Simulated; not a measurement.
A plane-wave DFT run (scalar-relativistic PAW potentials unless the input names others): input and command.

```yaml
crystal:
  lattice:
    - [6.4079039143, -2.4333387721, 0.0296985386]
    - [6.4079039143, 2.4333387721, 0.0296985386]
    - [-1.3403117677, 0.0, 5.360598699]
  atoms:
    - { symbol: Ta, position: [0.895174146, 0.3859109457, 0.7671754395] }
    - { symbol: Ta, position: [0.6140890543, 0.104825854, 0.7328245605] }
    - { symbol: Ta, position: [0.104825854, 0.6140890543, 0.2328245605] }
    - { symbol: Ta, position: [0.3859109457, 0.895174146, 0.2671754395] }
    - { symbol: O, position: [0.8972676661, 0.1027323339, 0.75] }
    - { symbol: O, position: [0.1027323339, 0.8972676661, 0.25] }
    - { symbol: O, position: [0.3365265556, 0.4421562627, 0.522904255] }
    - { symbol: O, position: [0.5578437373, 0.6634734444, -0.022904255] }
    - { symbol: O, position: [0.6634734444, 0.5578437373, 0.477095745] }
    - { symbol: O, position: [0.4421562627, 0.3365265556, 1.022904255] }
    - { symbol: O, position: [0.8657587323, 0.7238350793, 0.8719550773] }
    - { symbol: O, position: [0.2761649207, 0.1342412677, 0.6280449227] }
    - { symbol: O, position: [0.1342412677, 0.2761649207, 0.1280449227] }
    - { symbol: O, position: [0.7238350793, 0.8657587323, 0.3719550773] }
basis:
  ecutwfc: 420
kpoints:
  mp_grid: { grid: [6, 6, 4] }
hamiltonian:
  xc: pbesol
scf:
  occupations: { method: gaussian, width: 0.02 }
  max_iter: 80
output:
  forces: true
  eigenvalues: true
  stress: true
relax:
  adjacent_minimum: "off"
  f_tol: 0.005
  max_steps: 1
  cell: { stress_tol: 0.05 }
```

```bash
dft run input.yaml --threads 4 --pin off --max-ram 12288MiB --backend cpu --events-out ev --progress --plain --runs-dir out
```

Abridged log:
```
The last accepted step is kept in <dir> (removed where the run ends without a failure and the disk answers)
Pseudopotentials: kind: paw
Pseudopotential: Ta, paw, valence charge 13, recommended cutoff 420 eV (normal)
Pseudopotential: O, paw, valence charge 6, recommended cutoff 420 eV (normal)
Functional definition: PBEsol
Crystal: 14 atoms, lattice volume = 167.365 Å³
Basis set: ecut = 420 eV, 3267 PW (Γ), exchange–correlation on 96×96×80 points (8 copies of the dense FFT grid, shifted against one another)
Bands: 70, of which v1, the nominal top of the filled ones, is band 56 counted from 1 (55 counted from 0)
Symmetry: 4 space group operations
Space group: C2/c (ITA 15), of the structure as read, at distance tolerance 5.5e-5 Å
k-points: 47 of 144
Initial density: superposition of atomic densities (neutral atoms: chi_scale 0, normalization atom), corrected by the library's trained network
Initial wavefunctions: pseudopotential atomic-orbital guess
Functional: x = pbesol(κ = 0.804, μ = 0.12345679), c = pbesol(β = 0.046)
SCF iter   1: F=—  HF=-44849.370655 eV  |F-HF|=—  |Δ(HF+E_count)|=         —  Δρ=1.93e-2  dr2=5.53e-1  ethr=1.77e-3  ⟨swp⟩=6.0  Hψ=12688  notcnv=0  defer=103
SCF iter   2: F=—  HF=-44849.254088 eV  |F-HF|=—  |Δ(HF+E_count)|=   1.17e-1  Δρ=5.26e-3  dr2=3.15e-2  ethr=4.94e-4  ⟨swp⟩=2.0  Hψ=5551  notcnv=0  defer=349
SCF iter   3: F=—  HF=-44849.248058 eV  |F-HF|=—  |Δ(HF+E_count)|=   6.03e-3  Δρ=1.52e-3  dr2=2.16e-3  ethr=2.81e-5  ⟨swp⟩=2.0  Hψ=4884  notcnv=0  defer=349
SCF iter   4: F=—  HF=-44849.248546 eV  |F-HF|=—  |Δ(HF+E_count)|=   4.89e-4  Δρ=7.52e-4  dr2=7.64e-4  ethr=1.93e-6  ⟨swp⟩=2.8  Hψ=5405  notcnv=0  defer=349
SCF iter   5: F=—  HF=-44849.248464 eV  |F-HF|=—  |Δ(HF+E_count)|=   8.26e-5  Δρ=1.42e-4  dr2=3.00e-5  ethr=6.83e-7  ⟨swp⟩=2.0  Hψ=4617  notcnv=0  defer=349
SCF iter   6: F=—  HF=-44849.248480 eV  |F-HF|=—  |Δ(HF+E_count)|=   1.57e-5  Δρ=5.92e-5  dr2=6.75e-6  ethr=2.68e-8  ⟨swp⟩=2.0  Hψ=4821  notcnv=0  defer=349
SCF iter   7: F=—  HF=-44849.248607 eV  |F-HF|=—  |Δ(HF+E_count)|=   1.28e-4  Δρ=2.10e-5  dr2=1.04e-6  ethr=6.03e-9  ⟨swp⟩=2.2  Hψ=4125  notcnv=0  defer=349
SCF iter   8: F=—  HF=-44849.248608 eV  |F-HF|=—  |Δ(HF+E_count)|=   9.51e-8  Δρ=1.37e-5  dr2=2.63e-7  ethr=9.30e-10  ⟨swp⟩=2.0  Hψ=4627  notcnv=0  defer=349
SCF iter   9: F=—  HF=-44849.248607 eV  |F-HF|=—  |Δ(HF+E_count)|=   4.02e-8  Δρ=2.36e-6  dr2=1.19e-8  ethr=2.35e-10  ⟨swp⟩=2.0  Hψ=4663  notcnv=0  defer=349
SCF iter  10: F=—  HF=-44849.248608 eV  |F-HF|=—  |Δ(HF+E_count)|=   5.31e-9  Δρ=5.25e-7  dr2=7.59e-10  ethr=1.06e-11  ⟨swp⟩=2.0  Hψ=4386  notcnv=0  defer=349
SCF iter  11: F=-44849.248608 eV  HF=-44849.248608 eV  |F-HF|=5.82e-11  |Δ(HF+E_count)|=  2.76e-10  Δρ=1.49e-7  dr2=4.63e-11  ethr=1.00e-12  ⟨swp⟩=12.4  Hψ=13941  notcnv=0
SCF 1 converged in 11 iterations: F = -44849.248608 eV  dr2 = 4.63e-11
relax step   1: F+E_penalty+E_count = -44849.24860750 eV  Δ(F+E_penalty+E_count) = +0.000e0 eV  max|allowed force component| = 7.128e-3 eV/Å  Δτ_max = 0.0000 Å  P = +0.078 GPa  Ω = 167.365 Å³  (11 SCF iters, accepted)
Step failed. What follows is not a result of the run: it is the report of the last solve that finished, which converged after 11 SCF iterations.
Free energy (F): -44849.248608 eV
Harris-Foulkes:  -44849.248608 eV  (|F-HF|=5.82e-11)
Internal energy: -44849.248608 eV  (E = F + TS)
E sigma→0 (E₀):  -44849.248608 eV
Fermi energy:    10.303510 eV
--- Forces (eV/Å), atoms counted from 1 ---
  atom   1  Ta    -0.00628386    -0.00155830    -0.00112755
  atom   2  Ta     0.00628386    -0.00155830     0.00112755
  atom   3  Ta     0.00628386     0.00155830     0.00112755
  atom   4  Ta    -0.00628386     0.00155830    -0.00112755
  atom   5  O      0.00000000     0.00037767     0.00000000
  atom   6  O      0.00000000    -0.00037767     0.00000000
  atom   7  O      0.00111546     0.00712825    -0.00288440
  atom   8  O     -0.00111546     0.00712825     0.00288440
  atom   9  O     -0.00111546    -0.00712825     0.00288440
  atom  10  O      0.00111546    -0.00712825    -0.00288440
  atom  11  O      0.00370667     0.00433658     0.00278325
  atom  12  O     -0.00370667     0.00433658    -0.00278325
  atom  13  O     -0.00370667    -0.00433658    -0.00278325
  atom  14  O      0.00370667    -0.00433658     0.00278325
--- Stress (GPa, compression-positive) ---
        0.077523       0.000000       0.054875
        0.000000       0.097376       0.000000
        0.054875       0.000000       0.058029
  P = ⅓ Tr σ = 0.0776 GPa (0.776 kbar)
End of that report.
this run last wrote the structure of step 1 to <dir>
```

Task: Find the fault.

Result: The fault is too few relaxation steps (relax.max_steps: 80 → 1, the first being the value of the sound run). Setting it back cures it. The log, from which this was withheld above, says: «Error: variable-cell relaxation did not converge after 1 steps: max|allowed force component| = 7.13e-3 eV/Å (threshold 5.0e-3), largest principal stress residual = 1.27e-1 GPa on the free part of the cell (threshold 5.0e-2). Raise `relax.max_steps` over both its present limit and 1, loosen the thresholds …» The run stopped without converging. A reference run from the same start on usual settings converged, and the end of its own relaxation has pressure -0.01 GPa, largest force 0.006 eV/Å, gap on the mesh 3.19 eV.

It took 23 s on 4 threads of Intel(R) Xeon(R) Processor @ 2.50GHz (Skylake/Cascade Lake), on a shared host, peak memory 0.87 GiB.